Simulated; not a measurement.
A plane-wave DFT run (scalar-relativistic PAW potentials unless the input names others): input and command.

```yaml
crystal:
  lattice:
    - [3.7305299531, 0.0, 0.0]
    - [-1.8652649766, 3.230733709, 0.0]
    - [0.0, 0.0, 6.2809180215]
  atoms:
    - { symbol: Hf, position: [0.0, 0.0, 0.0] }
    - { symbol: Te, position: [0.3333333333, 0.6666666667, 0.2857006136] }
    - { symbol: Te, position: [0.6666666667, 0.3333333333, 0.7142993864] }
basis:
  ecutwfc: 420
kpoints:
  mp_grid: { grid: [12, 12, 6] }
hamiltonian:
  xc: pbe
  dispersion: d3bj
scf:
  occupations: { method: gaussian, width: 0.1 }
  mixing: { algorithm: anderson, beta: 1.5, ndim: 1, preconditioner: none }
  max_iter: 80
output:
  forces: true
  eigenvalues: true
  stress: true
relax:
  adjacent_minimum: "off"
  f_tol: 0.01
  max_steps: 30
  cell: { stress_tol: 0.1, fix: [volume] }
```

```bash
dft run input.yaml --threads 1 --pin off --max-ram 2560MiB --backend cpu --events-out ev --progress --plain --runs-dir out
```

Problem. What is wrong with this input?

Solution. The program refuses it, because of mixing far too strong (scf.mixing: not typed → {"algorithm": "anderson", "beta": 1.5, "ndim": 1, "preconditioner": "none"}). Without that key it is accepted.

Abridged log:
```
Error: invalid value for `scf.mixing.beta`: must be finite and in (0, 1]; got 1.5
```